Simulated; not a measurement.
Crystal: FeAgO2.

```xyz
4
Lattice="1.5195 0.8773 6.1967 -1.5195 0.8773 6.1967 0.0000 -1.7546 6.1967" Properties=species:S:1:pos:R:3 pbc="T T T"
Ag    0.0000    0.0000    0.0000
Fe    0.0000    0.0000    9.2950
O     0.0000    0.0000   16.5228
O     0.0000    0.0000    2.0672
```

Program: an electronic-structure code. Alike in all runs: potentials or basis built-in PAW; spin collinear, ferromagnetic start; cell as given; cutoff (eV) 420.

Task: Order these runs on this cell by their pressure, lowest first.
A. level LDA; k mesh 10 × 10 × 10; smearing fermi-dirac 0.05 eV; points for each segment of the path 14; mesh quality not flagged
B. level HSE03; k mesh 5 × 5 × 5; smearing fermi-dirac 0.05 eV; points for each segment of the path 4; mesh quality coarse
C. level HSEsol; k mesh 5 × 5 × 5; smearing fermi-dirac 0.05 eV; points for each segment of the path 4; mesh quality coarse
D. level PBE; k mesh 10 × 10 × 10; smearing gaussian 0.03 eV; mesh quality not flagged

Result: A (-13.8 GPa), C (-4.1 GPa), B (1.0 GPa), D (4.2 GPa).

Caveats: some runs use coarse meshes; a cell with one magnetic atom can't hold antiferromagnetic order, which such compounds often take; the PAW data sets come from PBE, with cores solved anew for the run's functional, which leaves a small shift of forces and pressure (some runs); the magnetic or orbital state may not be the lowest (some runs); the thresholds are loose for stress (some runs).

Wall-clock times with 4 atoms in the input: PBE single point, 8.6 s; LDA band structure, 19 s; HSEsol band structure, 5.4 min; HSE03 band structure, 5.7 min. They ran on 2 threads of AMD EPYC 9R45 (Zen 5) or Intel Xeon 6975P-C (Granite Rapids). The times give a sense of scale, and aren't a controlled comparison. The hosts were shared with other jobs. The program was a development build.
